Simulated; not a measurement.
**Th2N2O (P-3m1): zero-pressure volume and bulk modulus with LDA**

The task here is to estimate one member of a computed series from the others.

Program: an electronic-structure code. Level of theory: DFT LDA, scalar-relativistic, plane waves, PAW. These are calculated values, not measurements.

13 further runs of the same task are left out: 13 set aside as unsound or not needed.

## The starting structure

Symmetry: P-3m1, No. 164, trigonal system. Conventional cell: a = 3.951 Å, b = 3.951 Å, c = 5.988 Å, α = 90.00°, β = 90.00°, γ = 120.00°. N (site symmetry 3m) has 4 Th at 2.35 to 2.38 Å as nearest neighbours. O (site symmetry -3m) has 6 Th at 2.74 Å as nearest neighbours. Th (site symmetry 3m) has 4 N at 2.35 to 2.38 Å and 3 O at 2.74 Å as nearest neighbours.

As a file:

```
CELL_PARAMETERS angstrom
3.95142 0.00000 0.00000
-1.97571 3.42203 0.00000
0.00000 0.00000 5.98794
ATOMIC_POSITIONS crystal
N 0.33333 0.66667 0.65122
N 0.66667 0.33333 0.34878
O 0.00000 0.00000 0.00000
Th 0.33333 0.66667 0.25322
Th 0.66667 0.33333 0.74678
```

An earlier run at PBE left this cell at 16.194 Å³/atom and -0.03 GPa (6×6×4 mesh), gap on the mesh 1.98 eV.

Set-up of the first run:

Input file input.yaml:

```yaml
crystal:
  lattice:
    - [3.9514165145, -1.0e-10, 0.0]
    - [-1.9757082571, 3.4220270825, 0.0]
    - [0.0, 0.0, 5.9879387031]
  atoms:
    - { symbol: "N", position: [0.3333333333, 0.6666666667, 0.6512244857] }
    - { symbol: "N", position: [0.6666666667, 0.3333333333, 0.3487755143] }
    - { symbol: O, position: [0.0, 0.0, 0.0] }
    - { symbol: Th, position: [0.3333333333, 0.6666666667, 0.2532242503] }
    - { symbol: Th, position: [0.6666666667, 0.3333333333, 0.7467757497] }
basis:
  ecutwfc: 420
  ecutrho_ratio: 4
kpoints:
  mp_grid: { grid: [6, 6, 4] }
hamiltonian:
  xc: lda
scf:
  occupations: { method: gaussian, width: 0.05 }
output:
  forces: true
  stress: true
  eigenvalues: true
relax:
  f_tol: 0.02
  max_steps: 40
  cell: { stress_tol: 0.2, fix: [volume] }
```

On the command line:

```sh
dft run input.yaml --threads 8 --pin off --max-ram 12288MiB --backend cpu --events-out ev --progress --plain --runs-dir out
```

Steps of the session up to this table: At the given cell; Stepping to 15.384 Å³/atom; Stepping to 15.303 Å³/atom; Volume × 1.02 of the new zero; Volume × 1.04 of the new zero; Volume × 1.06 of the new zero; Volume × 1.08 of the new zero.

One of the session's tables, all rows but one given; the rest of the session is left out.

It belongs to the step «Energy and pressure against volume». 

| volume (Å³/atom) | energy (meV/atom) | pressure (GPa) |
| --- | --- | --- |
| 15.303 | 0.00 | -0.53 |
| 15.609 | 3.71 | -3.33 |
| 15.915 | 12.44 | -5.80 |
| 16.221 | ? | ? |
| 16.527 | 42.87 | -10.03 |

**Question.** Estimate the row for volume (Å³/atom) = 16.221.

Worked estimate for «energy (meV/atom)». A straight line through the neighbours (15.915, 12.44) and (16.527, 42.87) gives 12.44 + (42.87 − 12.44) × (16.221 − 15.915) / (16.527 − 15.915) = 27.65; a parabola fitted to 3 rows on both sides gives 25.49.

As computed: energy (meV/atom): 25.58; pressure (GPa): -8.02. In «energy (meV/atom)» the line misses by +2.07 and the parabola by -0.09.

Wall time of the runs with 5 atoms in the input, where recorded: PBE fixed-volume relaxation, 2.5 s; LDA fixed-volume relaxation (7 runs), 3 to 3.6 s each. They ran on 8 threads of Arm Neoverse V1. Each time covers all that its run computed. The hosts were shared, and the program was a development build.
